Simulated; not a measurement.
## MoSe2: strain energy, fitted

MoSe2, P6_3/mmc, a = 3.277 Å, c = 12.738 Å. The program: PBE+D3(BJ), PAW, 420 eV, Γ-centred 9×9×2 mesh on 6 atoms, Gaussian smearing 0.02 eV; no spin polarisation. Series: equal strain along all axes, cell held, atoms relaxed; x is the strain in per cent. y is the free energy over the unstrained cell, V0 = 19.745 Å³/atom.

| x (%) | y (meV/atom) |
| --- | --- |
| -4.5 | ? |
| -3.0 | 35.44 |
| -1.5 | 8.28 |
| 0.0 | 0.00 |
| 1.5 | 7.55 |
| 3.0 | 28.51 |
| 4.5 | 61.00 |

Fit y = c2 x² + c3 x³ to the other rows, turn c2 into a modulus, and predict the missing energy.

Least squares on the rows shown. y = 3.5607 x² − 0.12279 x³. In eV per unit strain² c2 is 35.61; the stiffness is B for this strain (E = 9/2 B V0 ε², shape held): 2 × 35.61 × 160.2 / (9 × 19.745) = 64 GPa. At x = -4.5 the fit asked for gives 83.29 meV/atom. The run gave 85.31 meV/atom, so the fit is 2.02 meV/atom too low, 2.4 % of the span of the series, against an rms of 0.13 meV/atom on the fitted rows. The row lies outside the fitted range. With a term in x⁴ added, a fit to the same known rows predicts 84.37 meV/atom, which recovers part of the miss; the known rows don't hold the rest.

Time and hardware: 14 of the runs behind this (inputs of 6 atoms) needed 12 to 48 s of wall time each (median 38 s), on one thread of Intel Xeon Platinum 8259CL (Skylake/Cascade Lake). The hosts were shared with other jobs. The program was a development build.
